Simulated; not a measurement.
## MoW: equation of state with LDA

The system is MoW.

```
CELL_PARAMETERS angstrom
1.57928 -2.23430 0.00000
1.57928 2.23430 0.00000
0.00000 0.00000 4.48659
ATOMIC_POSITIONS crystal
W 0.50000 0.50000 0.50000
Mo 0.00000 0.00000 0.00000
```

The cell comes from a database or a generator and needn't be the stable form of this composition.

```json
{
 "Program": "unnamed code",
 "Task": "equation of state",
 "Functional": "LDA",
 "Potentials or basis": "built-in PAW",
 "Cutoff": "420 eV",
 "Density cutoff": "1680 eV",
 "k mesh": "10 × 10 × 6",
 "Occupations": "fermi-dirac, width 0.05 eV",
 "Spin": "no spin polarisation"
}
```

```
Equilibrium volume                        : 15.25 Å³/atom
Bulk modulus at fixed shape and positions : 312 GPa
Pressure derivative of the bulk modulus   : 4.2
```

Energy against volume, from the lowest point:
| volume (Å³/atom) | energy (meV/atom) |
| --- | --- |
| 14.881 | 8.73 |
| 15.198 | 0.00 |
| 15.515 | 4.30 |
| 15.831 | 20.33 |
| 16.148 | 46.91 |
| 16.465 | 82.96 |
| 16.781 | 127.51 |

All runs of the series together: 28 s on 2 threads of Intel(R) Xeon(R) Processor @ 2.70GHz (shared host).

Caveat: the cell was scaled at fixed shape and fractional positions, which overstates the stiffness of a crystal with free parameters, most of all of layers and chains. Spin-orbit coupling is left out, which matters for the levels of W.
